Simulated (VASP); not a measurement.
Wanted: the native input for a VASP 6.6.1 run.

- Task: single point
- Functional: PBEsol
- Potentials or basis: VASP PAW PBE potentials, release 64 (Cs_sv_GW, I_GW)
- Cutoff: 550 eV
- k mesh: 6 × 6 × 6
- Occupations: gaussian, width 0.05 eV
- Spin: no spin polarisation
- Further INCAR settings: ALGO = Normal; EDIFF = 1e-06

The structure of CsI lies in POSCAR:

```
CsI
1.0
    0.0000000000      3.9050812520      3.9050812520
    3.9050812520      0.0000000000      3.9050812520
    3.9050812520      3.9050812520      0.0000000000
Cs I
1 1
Cartesian
    0.0000000000      0.0000000000      0.0000000000
    3.9050812520      3.9050812520      3.9050812520
```

The cell comes from a database or a generator and needn't be the stable form of this composition.

The input as run:

INCAR

```
SYSTEM = CsI
  PREC = Accurate
  ENCUT = 550
  EDIFF = 1E-6
  ISMEAR = 0
  SIGMA = 0.05
  LREAL = .False.
  LASPH = .True.
  NELM = 60
  ALGO = Normal
  ISIF = 2
  LWAVE = .False.
  LCHARG = .True.
  GGA = PS
  LELF = .True.
  LVHAR = .True.
```

KPOINTS

```
Automatic mesh
0
Gamma
  6 6 6
  0 0 0
```

Potentials or basis: VASP PAW PBE potentials, release 64 (Cs_sv_GW, I_GW).

Run with:

```bash
$ cat potpaw_PBE.64/Cs_sv_GW/POTCAR potpaw_PBE.64/I_GW/POTCAR > POTCAR
$ mpirun -np 1 vasp_std > vasp.out
```

Results of the run:

The pressure is -0.6 GPa and the band gap on the k mesh is 3.78 eV, direct.

Caveat: the PAW data sets were made with another functional, which shifts forces and pressure a little; spin-orbit coupling is left out, which moves the levels of the heavy elements.

Wall time 36 s on 1 thread of Intel(R) Xeon(R) Platinum 8488C (Sapphire Rapids), with other jobs on the host, peak memory 0.27 GiB.
